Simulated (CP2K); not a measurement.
# CoO (Fm-3m) in CP2K: settings compared

The runs below take CoO through band structure, with PBEsol, LDA, r2SCAN.

All numbers are computed with CP2K 2026.2; they aren't measurements. Logs are shortened: lines on timing, memory, paths and dates and some standing lists are left out, and cuts for length are marked.

### Step 1. Starting point

It takes space group Fm-3m (No. 225, cubic). Conventional cell: a = 4.263 Å, b = 4.263 Å, c = 4.263 Å, α = 90.00°, β = 90.00°, γ = 90.00°. Co (site symmetry m-3m) is surrounded by 6 O at 2.13 Å. Around O (site symmetry m-3m) lie 6 Co at 2.13 Å.

### Step 2. Band structure, PBEsol, collinear spin, ferromagnetic start

File coo_bands.inp:

```
&GLOBAL
  PROJECT coo_bands
  RUN_TYPE ENERGY_FORCE
  PRINT_LEVEL LOW
&END GLOBAL
&FORCE_EVAL
  METHOD QS
  STRESS_TENSOR ANALYTICAL
  &DFT
    BASIS_SET_FILE_NAME BASIS_MOLOPT_UZH
    POTENTIAL_FILE_NAME POTENTIAL_UZH
    UKS T
    MULTIPLICITY 4
    &MGRID
      CUTOFF 850
      REL_CUTOFF 60
      NGRIDS 4
    &END MGRID
    &QS
      METHOD GPW
      EPS_DEFAULT 1.0E-9
    &END QS
    &KPOINTS
      SCHEME MONKHORST-PACK 11 11 11
      GAMMA_CENTERED T
      SYMMETRY T
      SYMMETRY_BACKEND SPGLIB
    &END KPOINTS
    &SCF
      SCF_GUESS ATOMIC
      EPS_SCF 1.0E-6
      MAX_SCF 150
      ADDED_MOS 13 16
      CHOLESKY OFF
      EPS_EIGVAL 1.0E-7
      &DIAGONALIZATION ON
        ALGORITHM STANDARD
      &END DIAGONALIZATION
      &MIXING ON
        METHOD PULAY_MIXING
        ALPHA 0.4
        BETA 1.5
        NBUFFER 6
      &END MIXING
      &SMEAR ON
        METHOD FERMI_DIRAC
        ELECTRONIC_TEMPERATURE 1160.45
      &END SMEAR
    &END SCF
    &XC
      &XC_FUNCTIONAL
        &PBE
          PARAMETRIZATION PBESOL
        &END PBE
      &END XC_FUNCTIONAL
    &END XC
    &PRINT
      &KPOINTS ON
      &END KPOINTS
      &MULLIKEN ON
      &END MULLIKEN
      &MO ON
        ENERGIES T
        OCCUPATION_NUMBERS T
        &EACH
          QS_SCF 0
        &END EACH
        ADD_LAST NUMERIC
      &END MO
      &BAND_STRUCTURE
        FILE_NAME bands.bs
        ADDED_MOS 2
        &KPOINT_SET
          UNITS B_VECTOR
          NPOINTS 8
          SPECIAL_POINT GAMMA 0.00000000 0.00000000 0.00000000
          SPECIAL_POINT X 0.50000000 0.00000000 0.50000000
          SPECIAL_POINT W 0.50000000 0.25000000 0.75000000
          SPECIAL_POINT K 0.37500000 0.37500000 0.75000000
          SPECIAL_POINT GAMMA 0.00000000 0.00000000 0.00000000
          SPECIAL_POINT L 0.50000000 0.50000000 0.50000000
          SPECIAL_POINT U 0.62500000 0.25000000 0.62500000
          SPECIAL_POINT W 0.50000000 0.25000000 0.75000000
          SPECIAL_POINT L 0.50000000 0.50000000 0.50000000
          SPECIAL_POINT K 0.37500000 0.37500000 0.75000000
        &END KPOINT_SET
        &KPOINT_SET
          UNITS B_VECTOR
          NPOINTS 8
          SPECIAL_POINT U 0.62500000 0.25000000 0.62500000
          SPECIAL_POINT X 0.50000000 0.00000000 0.50000000
        &END KPOINT_SET
      &END BAND_STRUCTURE
    &END PRINT
  &END DFT
  &SUBSYS
    &CELL
      A 3.0143962082 0.0000000000 0.0000000000
      B 1.5071981041 2.6105436934 0.0000000000
      C 1.5071981041 0.8701812311 2.4612441976
      PERIODIC XYZ
    &END CELL
    &COORD
      SCALED
      Co  0.0000000000 0.0000000000 0.0000000000
      O   0.5000000000 0.5000000000 0.5000000000
    &END COORD
    &KIND Co
      BASIS_SET DZVP-MOLOPT-PBE-GTH-q17
      POTENTIAL GTH-PBE-q17
      MAGNETIZATION 2.0
    &END KIND
    &KIND O
      BASIS_SET DZVP-MOLOPT-PBE-GTH-q6
      POTENTIAL GTH-PBE-q6
    &END KIND
    &PRINT
      &ATOMIC_COORDINATES ON
      &END ATOMIC_COORDINATES
      &CELL ON
      &END CELL
      &SYMMETRY ON
      &END SYMMETRY
    &END PRINT
  &END SUBSYS
  &PRINT
    &FORCES ON
    &END FORCES
    &STRESS_TENSOR ON
    &END STRESS_TENSOR
  &END PRINT
&END FORCE_EVAL
```

Potentials or basis: POTENTIAL_UZH Co GTH-PBE-q17, O GTH-PBE-q6; DZVP-MOLOPT-PBE-GTH basis.

The run is started by

```sh
OMP_NUM_THREADS=2 cp2k.psmp -i coo_bands.inp -o coo_bands.out
```

coo_bands.out:

```text

 CP2K| version string:                                       CP2K version 2026.2
 CP2K| Input file name                                             coo_bands.inp

 GLOBAL| Force Environment number                                              1
 GLOBAL| Basis set file name                                    BASIS_MOLOPT_UZH
 GLOBAL| Potential file name                                       POTENTIAL_UZH
 GLOBAL| MM Potential file name                                     MM_POTENTIAL
 GLOBAL| Coordinate file name                                      __STD_INPUT__
 GLOBAL| Method name                                                        CP2K
 GLOBAL| Project name                                                  coo_bands
 GLOBAL| Run type                                                   ENERGY_FORCE
 GLOBAL| FFT library                                                       FFTW3
[... 5 lines left out ...]
 GLOBAL| Global print level                                                  LOW
 GLOBAL| Total number of message passing processes                             1
 GLOBAL| Number of threads for this process                                    2
 GLOBAL| CPU model name                                                  UNKNOWN

 CELL| Volume [angstrom^3]:                                            19.368055
 CELL| Vector a [angstrom]:       3.014     0.000     0.000   |a| =     3.014396
 CELL| Vector b [angstrom]:       1.507     2.611     0.000   |b| =     3.014396
 CELL| Vector c [angstrom]:       1.507     0.870     2.461   |c| =     3.014396
 CELL| Angle (b,c), alpha [degree]:                                    60.000000
 CELL| Angle (a,c), beta  [degree]:                                    60.000000
 CELL| Angle (a,b), gamma [degree]:                                    60.000000
 CELL| Numerically orthorhombic:                                              NO
 CELL| Periodicity                                                           XYZ

 CELL_REF| Volume [angstrom^3]:                                        19.368055
 CELL_REF| Vector a [angstrom     3.014     0.000     0.000   |a| =     3.014396
 CELL_REF| Vector b [angstrom     1.507     2.611     0.000   |b| =     3.014396
 CELL_REF| Vector c [angstrom     1.507     0.870     2.461   |c| =     3.014396
 CELL_REF| Angle (b,c), alpha [degree]:                                60.000000
 CELL_REF| Angle (a,c), beta  [degree]:                                60.000000
 CELL_REF| Angle (a,b), gamma [degree]:                                60.000000
 CELL_REF| Numerically orthorhombic:                                          NO
 CELL_REF| Periodicity                                                       XYZ
[... 9 lines left out ...]
 TOTAL NUMBERS AND MAXIMUM NUMBERS

  Total number of            - Atomic kinds:                                   2
                             - Atoms:                                          2
                             - Shell sets:                                     2
                             - Shells:                                        13
                             - Primitive Cartesian functions:                 11
                             - Cartesian basis functions:                     45
                             - Spherical basis functions:                     39

  Maximum angular momentum of- Orbital basis functions:                        3
                             - Local part of the GTH pseudopotential:          2
                             - Non-local part of the GTH pseudopotential:      3

 MODULE QUICKSTEP: ATOMIC COORDINATES IN ANGSTROM

   Atom Kind Element         X             Y             Z       Z(eff)     Mass
      1    1 Co   27      0.000000      0.000000      0.000000  17.0000  58.9332
      2    2 O     8      3.014396      1.740362      1.230622   6.0000  15.9994

 Crystal Symmetry Information
       International Symbol:                                               Fm-3m
       Point Group Symbol:                                                  m-3m
       Schoenflies Symbol:                                                  Oh^5
       Number of Symmetry Operations:                                         48

 SCF PARAMETERS         Density guess:                                    ATOMIC
                        --------------------------------------------------------
                        max_scf:                                             150
                        max_scf_history:                                       0
                        max_diis:                                              4
[... 5 lines left out ...]
                        --------------------------------------------------------
                        level_shift [a.u.]:                             0.000000
                        added MOs                                        13   16
                        --------------------------------------------------------
                        Mixing method:                              PULAY_MIXING
[... 64 lines left out ...]

 Extrapolation method: initial_guess

 Spin 1

 Number of electrons:                                                         13
 Number of occupied orbitals:                                                 13
 Number of molecular orbitals:                                                26

 Spin 2

 Number of electrons:                                                         10
 Number of occupied orbitals:                                                 10
 Number of molecular orbitals:                                                26

 Number of orbital functions:                                                 39
 Number of independent orbital functions:                                     39

 SCF WAVEFUNCTION OPTIMIZATION

  Step     Update method      Time    Convergence         Total energy    Change
  ------------------------------------------------------------------------------
     1 NoMix/Diag. 0.40E+00    6.0     0.70025874      -161.1600082782 -1.61E+02
     2 Pulay/Diag. 0.40E+00    5.2     0.05579604      -160.1986869177  9.61E-01
     3 Pulay/Diag. 0.40E+00    5.2     0.03746885      -160.8576103213 -6.59E-01
     4 Pulay/Diag. 0.40E+00    5.1     0.02882326      -161.4116581153 -5.54E-01
     5 Pulay/Diag. 0.40E+00    5.1     0.00751459      -160.8771295625  5.35E-01
     6 Pulay/Diag. 0.40E+00    5.1     0.00084147      -161.1507456007 -2.74E-01
     7 Pulay/Diag. 0.40E+00    5.1     0.00037730      -161.1423774524  8.37E-03
     8 Pulay/Diag. 0.40E+00    5.0     0.00015719      -161.1428470442 -4.70E-04
     9 Pulay/Diag. 0.40E+00    5.0     0.00003595      -161.1422800087  5.67E-04
    10 Pulay/Diag. 0.40E+00    5.0     0.00001554      -161.1425033335 -2.23E-04
    11 Pulay/Diag. 0.40E+00    5.1     0.00000139      -161.1424300904  7.32E-05
    12 Pulay/Diag. 0.40E+00    5.2     0.00000311      -161.1424553662 -2.53E-05
    13 Pulay/Diag. 0.40E+00    5.4     0.00000246      -161.1424569151 -1.55E-06
    14 Pulay/Diag. 0.40E+00    5.2     0.00000022      -161.1424410205  1.59E-05

  *** SCF run converged in    14 steps ***

  Electronic density on regular grids:        -22.9999998158        0.0000001842
  Core density on regular grids:               22.9999999952       -0.0000000048
  Total charge density on r-space grids:        0.0000001794
  Total charge density g-space grids:           0.0000001794

  Overlap energy of the core charge distribution:               0.00000000000000
  Self energy of the core charge distribution:               -271.87588532617451
  Core Hamiltonian energy:                                     76.57011997770483
  Hartree energy:                                              52.46566548272324
  Exchange-correlation energy:                                -18.29841270433123
  Electronic entropic energy:                                  -0.00392845350753
  Fermi energy:                                                 0.39185647775681

  Total energy:                                              -161.14244102052913
  Total energy (extrapolated to T->0):                       -161.14047679377538

 MO| ALPHA EIGENVALUES AND OCCUPATION NUMBERS FOR K POINT 1
 MO|
 MO|  Index      Eigenvalue [a.u.]        Eigenvalue [eV]             Occupation
 MO|      1              -3.174082             -86.371162               1.000000
 MO|      2              -1.826183             -49.692973               1.000000
 MO|      3              -1.825020             -49.661323               1.000000
 MO|      4              -1.825020             -49.661323               1.000000
 MO|      5              -0.311524              -8.476992               1.000000
 MO|      6               0.084423               2.297276               1.000000
[... 434 lines left out ...]
 MO|     25               1.999520              54.409698               0.000000
 MO|     26               2.075797              56.485316               0.000000
 MO| Sum:                                                               9.356178
 MO| E(Fermi):            0.391856 a.u.         10.662957 eV

 [... the levels of further k-points ...]

  Integrated spin density:                                          2.9729868054
  Integrated absolute spin density:                                 2.9815629057

 !-----------------------------------------------------------------------------!
                     Mulliken Population Analysis

 #  Atom  Element  Kind  Atomic population (alpha,beta) Net charge  Spin moment
       1     Co       1         9.446451     6.768224     0.785324     2.678227
       2     O        2         3.540042     3.245282    -0.785324     0.294760
 # Total charge and spin       12.986493    10.013507    -0.000000     2.972987

 !-----------------------------------------------------------------------------!

 KPOINTS| Band Structure Calculation
 KPOINTS| Number of k-point sets                                               2
 KPOINTS| Number of added MOs/bands                                            2
 KPOINTS| Number of k-points in set    1                                      73
 KPOINTS| In units of b-vector [2pi/Bohr]
 KPOINTS| Special point     1       GAMMA     0.000000     0.000000     0.000000
 KPOINTS| Special point     2           X     0.500000     0.000000     0.500000
 KPOINTS| Special point     3           W     0.500000     0.250000     0.750000
 KPOINTS| Special point     4           K     0.375000     0.375000     0.750000
 KPOINTS| Special point     5       GAMMA     0.000000     0.000000     0.000000
 KPOINTS| Special point     6           L     0.500000     0.500000     0.500000
 KPOINTS| Special point     7           U     0.625000     0.250000     0.625000
 KPOINTS| Special point     8           W     0.500000     0.250000     0.750000
 KPOINTS| Special point     9           L     0.500000     0.500000     0.500000
 KPOINTS| Special point    10           K     0.375000     0.375000     0.750000
 KPOINTS| Number of k-points in set    2                                       9
 KPOINTS| In units of b-vector [2pi/Bohr]
 KPOINTS| Special point     1           U     0.625000     0.250000     0.625000
 KPOINTS| Special point     2           X     0.500000     0.000000     0.500000

 ENERGY| Total FORCE_EVAL ( QS ) energy [hartree]           -161.142443687986315

 FORCES| Atomic forces [hartree/bohr]
 FORCES|   Atom     x               y               z               |f|
 FORCES|      1 -2.29725072E-14 -2.02458950E-14 -4.33256876E-14   5.30541945E-14
 FORCES|      2  1.52275081E-15 -2.40796424E-15  2.49436084E-15   3.78667371E-15
 FORCES| Sum    -2.14497564E-14 -2.26538592E-14 -4.08313268E-14
 FORCES| Total atomic force                                       5.13856656E-14

 STRESS| Analytical stress tensor [bar]
 STRESS|                        x                   y                   z
 STRESS|      x       -8.93909995186E+04  -4.93519624832E+00  -3.49160929614E+00
 STRESS|      y       -4.93519624832E+00  -8.93852930526E+04  -2.00473311950E+00
 STRESS|      z       -3.49160929614E+00  -2.00473311950E+00  -8.93838658886E+04
 STRESS| 1/3 Trace                                            -8.93867194866E+04
 STRESS| Determinant                                          -7.14198598469E+14

 STRESS| Eigenvectors and eigenvalues of the analytical stress tensor [bar]
 STRESS|                        1                   2                   3
 STRESS| Eigenvalues  -8.93952685289E+04  -8.93824529762E+04  -8.93824369547E+04
 STRESS|      x           0.816863936062     -0.173432642715     -0.550140371543
 STRESS|      y           0.471040634127      0.751053727575      0.462643512109
 STRESS|      z           0.332947489798     -0.637055269766      0.695202526104
```

Wall time 84 s (2 threads of Arm Neoverse V1, shared host); peak memory 0.36 GiB.

Results:

```
Free energy      : -4384.9089 eV
Pressure         : -8.9 GPa
Net moment       : 2.97 μB per cell
Absolute moment  : 2.98 μB per cell
Site moments     : Co +2.68; O +0.29 μB
Mulliken charges : Co +0.79; O -0.79 e
```

Caveat: Mulliken charges move with the basis; the potentials were made for another functional, which shifts forces and pressure; the basis of atomic orbitals isn't converged, which shifts pressures, moduli and gaps; a cell with one magnetic atom can't hold antiferromagnetic order, which such compounds often take.

### Step 3. Band structure, LDA, collinear spin, ferromagnetic start

Changes to coo_bands.inp since step 2:

```diff
@@ -10,3 +10,3 @@
     BASIS_SET_FILE_NAME BASIS_MOLOPT_UZH
-    POTENTIAL_FILE_NAME POTENTIAL_UZH
+    POTENTIAL_FILE_NAME GTH_POTENTIALS
     UKS T
@@ -16,3 +16,3 @@
       REL_CUTOFF 60
-      NGRIDS 4
+      NGRIDS 5
     &END MGRID
@@ -20,3 +20,3 @@
       METHOD GPW
-      EPS_DEFAULT 1.0E-9
+      EPS_DEFAULT 1.0E-10
     &END QS
@@ -46,3 +46,3 @@
         METHOD FERMI_DIRAC
-        ELECTRONIC_TEMPERATURE 1160.45
+        ELECTRONIC_TEMPERATURE [K] 580.226
       &END SMEAR
@@ -51,5 +51,6 @@
       &XC_FUNCTIONAL
-        &PBE
-          PARAMETRIZATION PBESOL
-        &END PBE
+        &LDA_X
+        &END LDA_X
+        &LDA_C_PW
+        &END LDA_C_PW
       &END XC_FUNCTIONAL
@@ -71,6 +72,6 @@
         FILE_NAME bands.bs
-        ADDED_MOS 2
+        ADDED_MOS 4
         &KPOINT_SET
           UNITS B_VECTOR
-          NPOINTS 8
+          NPOINTS 6
           SPECIAL_POINT GAMMA 0.00000000 0.00000000 0.00000000
@@ -88,3 +89,3 @@
           UNITS B_VECTOR
-          NPOINTS 8
+          NPOINTS 6
           SPECIAL_POINT U 0.62500000 0.25000000 0.62500000
@@ -109,3 +110,3 @@
       BASIS_SET DZVP-MOLOPT-PBE-GTH-q17
-      POTENTIAL GTH-PBE-q17
+      POTENTIAL GTH-PADE-q17
       MAGNETIZATION 2.0
@@ -114,3 +115,3 @@
       BASIS_SET DZVP-MOLOPT-PBE-GTH-q6
-      POTENTIAL GTH-PBE-q6
+      POTENTIAL GTH-PADE-q6
     &END KIND
@@ -121,4 +122,2 @@
       &END CELL
-      &SYMMETRY ON
-      &END SYMMETRY
     &END PRINT
```

Potentials or basis: GTH_POTENTIALS Co GTH-PADE-q17, O GTH-PADE-q6; DZVP-MOLOPT-PBE-GTH basis.

The run is started by

```sh
OMP_NUM_THREADS=2 cp2k.psmp -i coo_bands.inp -o coo_bands.out
```

It took 1.7 min on 2 threads of Arm Neoverse V1, shared host; peak memory 0.35 GiB.

Results (log left out):

```yaml
Free_energy: -4391.0132 eV
Pressure: -17.9 GPa
Net_moment: 3.00 μB per cell
Absolute_moment: 3.01 μB per cell
Site_moments: Co +2.65; O +0.35 μB
Mulliken_charges: Co +0.77; O -0.77 e
```

Caveat: Mulliken charges move with the basis; the basis of atomic orbitals isn't converged, which shifts pressures, moduli and gaps; a cell with one magnetic atom can't hold antiferromagnetic order, which such compounds often take.

[end of part 1 of 2]
